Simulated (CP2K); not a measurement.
The system is BaO2.

```
Ba O
1.0
     4.32590    0.00000    0.00000
     0.98506    4.21226    0.00000
    -2.65548   -2.10613    2.68814
Ba O
1 2
Direct
  0.00000 0.00000 0.00000
  0.60930 0.60930 0.00000
  0.39070 0.39070 0.00000
```

Program: CP2K 2026.2. Alike in all runs: task band structure; no spin polarisation; cell as given; k mesh 10 × 10 × 10.

Order these runs on this cell by their pressure, lowest first.
A. level PBEsol; potentials or basis POTENTIAL_UZH Ba GTH-PBE-q10, O GTH-PBE-q6; TZVP-MOLOPT-PBE-GTH basis; smearing fermi-dirac 0.0259 eV; EPS_DEFAULT 1.0E-9; points a segment of the path (NPOINTS) 10; bands added on the path 2; CUTOFF of the grids 600 Ry
B. level r2SCAN; potentials or basis POTENTIAL_UZH Ba GTH-SCAN-q10, O GTH-SCAN-q6; TZVP-MOLOPT-SCAN-GTH basis; smearing fermi-dirac 0.1 eV; EPS_DEFAULT 1.0E-10; points a segment of the path (NPOINTS) 8; bands added on the path 6; CUTOFF of the grids 850 Ry
C. level LDA; potentials or basis GTH_POTENTIALS Ba GTH-PADE-q10, O GTH-PADE-q6; TZVP-MOLOPT-PBE-GTH basis; smearing fermi-dirac 0.0259 eV; EPS_DEFAULT 1.0E-9; points a segment of the path (NPOINTS) 6; bands added on the path 6; CUTOFF of the grids 600 Ry

C (-3.4 GPa), A (0.7 GPa), B (4.3 GPa).

Caveats: the basis of atomic orbitals isn't converged, which shifts pressures, moduli and gaps; the potentials were made for another functional, which shifts forces and pressure (some runs).

Wall time of the runs with 3 atoms in the input: r2SCAN band structure, 2 min; LDA band structure, 2.4 min; PBEsol band structure, 2.5 min. They ran on one thread of Arm Neoverse V2. Launch command: `OMP_NUM_THREADS=1 cp2k.psmp -i bao2_bands.inp -o bao2_bands.out`. Each time covers all that its run computed. The hosts were shared, so the times are rough.
